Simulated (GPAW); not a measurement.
Crystal: MoPt.

```xyz
2
Lattice="2.8215 0.0000 0.0000 -1.4107 2.4435 0.0000 0.0000 0.0000 4.5271" Properties=species:S:1:pos:R:3 pbc="T T T"
Pt    0.0000    1.6290    2.2635
Mo    1.4107    0.8145    0.0000
```

The cell comes from a database or a generator and needn't be the stable form of this composition.

- Program: GPAW 26.7.0
- Task: single point
- Functional: PBEsol
- Potentials or basis: PAW data sets generated in the run's folder for this functional
- Cutoff: 600 eV
- Basis: pw
- k mesh: 11 × 11 × 6
- Occupations: fermi-dirac, width 0.05 eV
- Spin: no spin polarisation

On this cell: pressure -11.2 GPa; largest force under 0.003 eV/Å; band gap on the k mesh none (metal or under the smearing width).

The same run follows on a disturbed copy (atoms moved at random, drawn with an rms of 0.05 Å):

```xyz
2
Lattice="2.8215 0.0000 0.0000 -1.4107 2.4435 0.0000 0.0000 0.0000 4.5271" Properties=species:S:1:pos:R:3 pbc="T T T"
Pt    0.0150    1.6379    2.2794
Mo    1.4444    0.8088    0.0595
```

What changes?

The energy (extrapolated to zero smearing) moves by +4.9 meV/atom; pressure -10.9 GPa; largest force 0.409 eV/Å; band gap on the k mesh none (metal or under the smearing width).

Forces on the atoms (eV/Å):
```
Pt   0.090 -0.070  0.392
Mo  -0.090  0.070 -0.392
```

Stress tensor (GPa, compression positive):
```
-11.52   0.23   0.10
  0.23 -11.15  -0.08
  0.10  -0.08 -10.09
```

Run times: of two timed runs behind this (PBEsol single point; inputs of 2 atoms), the shorter needed 34 s of wall time and the longer 2.8 min, on one thread of Arm Neoverse V2. The hosts were shared with other jobs.
